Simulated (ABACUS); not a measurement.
# CaC2: equation of state with LDA

Crystal: CaC2.

```
CELL_PARAMETERS angstrom
-1.93430 1.93430 3.20211
1.93430 -1.93430 3.20211
1.93430 1.93430 -3.20211
ATOMIC_POSITIONS crystal
Ca 0.00000 0.00000 0.00000
C 0.40211 0.40211 0.00000
C 0.59789 0.59789 0.00000
```

The cell comes from a database or a generator and needn't be the stable form of this composition.

```yaml
Program: ABACUS 3.10.1
Task: equation of state
Functional: LDA
Potentials_or_basis: PseudoDojo NC SR 0.4.1 LDA stringent
Cutoff: 1116 eV
Density_cutoff: 4463 eV
Basis: plane waves
k_mesh: 8 × 8 × 8
Occupations: fermi-dirac, width 0.05 eV
Spin: no spin polarisation
Radial_cutoff_of_the_potentials_pseudo_rcut: 7 bohr
SCF_threshold_on_the_density: 1e-08
Max_SCF_steps: 100
Eigensolver: dav
Mixing: broyden
Mixing_share: 0.7
Symmetry_key: 1
Bands: 13
```

```json
{
 "Equilibrium volume": "15.30 Å³/atom",
 "Bulk modulus at fixed shape and positions": "104 GPa",
 "Pressure derivative of the bulk modulus": "3.9 (rough: it moves with the points fitted)"
}
```

Energy against volume, from the lowest point:
| volume (Å³/atom) | energy (meV/atom) |
| --- | --- |
| 15.016 | 0.00 |
| 15.655 | 0.78 |
| 16.294 | 17.09 |
| 16.933 | 46.08 |

All runs of the series together: 3.4 min on 4 threads of Intel(R) Xeon(R) Processor @ 2.50GHz (Skylake/Cascade Lake), with other jobs on the host.

Caveat: the cell was scaled at fixed shape and fractional positions, which overstates the stiffness of a crystal with free parameters, most of all of layers and chains.
